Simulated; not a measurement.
YbAl3: the effect of functional

YbAl3:

```
CELL_PARAMETERS angstrom
4.29210 0.00000 0.00000
0.00000 4.29210 0.00000
0.00000 0.00000 4.29210
ATOMIC_POSITIONS crystal
Yb 0.00000 0.00000 0.00000
Al 0.50000 0.00000 0.50000
Al 0.50000 0.50000 0.00000
Al 0.00000 0.50000 0.50000
```

The cell comes from a database or a generator and needn't be the stable form of this composition.

Alike in all runs:

- Program: an electronic-structure code
- Task: band structure
- Potentials or basis: all-electron LAPW, scalar-relativistic
- Basis error allowed: 0.002 eV/atom
- k mesh: 6 × 6 × 6
- Occupations: fermi-dirac, width 0.05 eV
- Spin: collinear spin, ferromagnetic start
- Starting moments: [1.0, 0.0, 0.0, 0.0] μB

Problem. One run gave: pressure -5.0 GPa. Which functional did it use?
A. LDA
B. r2SCAN
C. PBEsol

Solution. C.

| functional | cutoff | pressure (GPa) |
| --- | --- | --- |
| PBEsol | 193 eV (chosen from the basis error) | -5.0 |
| LDA | 194 eV (chosen from the basis error) | -7.0 |
| r2SCAN | 193 eV (chosen from the basis error) | -4.2 |

Caveats: an open f shell can end in a state above the lowest; the starting moments weren't kept.

Wall time of the runs with 4 atoms in the input: LDA band structure, 12 s; PBEsol band structure, 19 s; r2SCAN band structure, 22 s. They ran on 4 threads of Intel Xeon 6975P-C (Granite Rapids). This isn't a like-for-like benchmark. The hosts were shared with other jobs. The program was a development build.
